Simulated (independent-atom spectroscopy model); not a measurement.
Simulated survey. Each area is atoms × Dirac-Hartree-Slater cross section × dipole angular factor (unpolarised light) × TPP-2M mean free path, with flat transmission and tabulated elemental binding energies, so there are no chemical shifts. The TPP-2M gap parameter is set to 0, which shortens the paths if the solid is an insulator. Listed are full shells bound by more than 14 eV, with kinetic energy above 150 eV and area above 1 % of the strongest (a doublet is listed only if both partners pass the cuts on binding and kinetic energy, and then whole if its stronger partner passes 1 %); Auger lines and the 2s levels of N, O and F are left out, and shallow levels are bands in real solids. Conditions: photon energy 1486.7 eV, 90° between source and analyser; density 7.966 g/cm³.

Q: Every element of the compound shows at least one peak. Which elements are present, and in what ratio?

```
binding energy (eV)  relative intensity
               32.6                 3.4
               58.7                 2.2
               66.2                18.8
               68.0                 9.7
              110.8                12.3
              453.8                16.9
              460.2                 8.7
              560.9                11.2
              852.7               100.0
              870.0                50.6
             1008.6                33.4
```

In this model the signal per atom, relative to the largest, is 0.508 for the peak at 453.8, 1.00 for the peak at 852.7.

A: TiNi₃. Assignments: 32.6 Ti 3p, 58.7 Ti 3s, 66.2 Ni 3p3/2, 68.0 Ni 3p1/2, 110.8 Ni 3s, 453.8 Ti 2p3/2, 460.2 Ti 2p1/2, 560.9 Ti 2s, 852.7 Ni 2p3/2, 870.0 Ni 2p1/2, 1008.6 Ni 2s. Intensity over signal per atom gives Ti 16.9/0.508 ≈ 33, Ni 100.0/1.00 ≈ 100, in the ratio 1 : 3.
